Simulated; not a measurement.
Cell and atoms are relaxed with the symmetry kept. Start:

```
CELL_PARAMETERS angstrom
2.98800 0.00000 0.00000
0.00000 2.98800 0.00000
0.00000 0.00000 3.35000
ATOMIC_POSITIONS crystal
Ti 0.50000 0.50000 0.50000
Rh 0.00000 0.00000 0.00000
```

These are results of DFT PBEsol, scalar-relativistic, plane waves, PAW, not measurements.

Cutoff 420 eV; k points 14×14×12 on the computed 2-atom cell (Γ-centred); Gaussian smearing, width 0.10 eV; no spin polarisation.

Q: What does it relax to?

A: The volume goes down by 0.52 Å³/atom to 14.43 Å³/atom, and the energy falls by 13.3 meV/atom. Final structure:
```cif
data_structure
_symmetry_space_group_name_H-M 'P4/mmm'
_symmetry_Int_Tables_number 123
_cell_length_a 2.9264
_cell_length_b 2.9264
_cell_length_c 3.3702
_cell_angle_alpha 90.000
_cell_angle_beta 90.000
_cell_angle_gamma 90.000
_cell_volume 28.86
loop_
_atom_site_label
_atom_site_type_symbol
_atom_site_symmetry_multiplicity
_atom_site_Wyckoff_symbol
_atom_site_fract_x
_atom_site_fract_y
_atom_site_fract_z
_atom_site_occupancy
Ti1 Ti 1 d 0.50000 0.50000 0.50000 1
Rh1 Rh 1 a 0.00000 0.00000 0.00000 1
```

Course of the relaxation (steps run on the plane waves of an earlier cell, and the basis is chosen afresh near the end, so energy and pressure can step there; trial steps that raised the energy were taken back; energies are free energies):

| step | E − E_final (meV/atom) | P (GPa) | V (Å³/atom) |
| --- | --- | --- | --- |
| 1 | 13.3 | -6.78 | 14.95 |
| 2 | 9.4 | 7.09 | 13.98 |
| 3 | 0.0 | -0.34 | 14.45 |
| 4 | -0.2 | -0.01 | 14.43 |
| 5 | -0.2 | 0.00 | 14.43 |
| 6 | 0.0 | 0.01 | 14.43 |

Cost: 1 run of about 0.25 core-minutes, on AMD EPYC 9R45 (Zen 5) (shared hosts).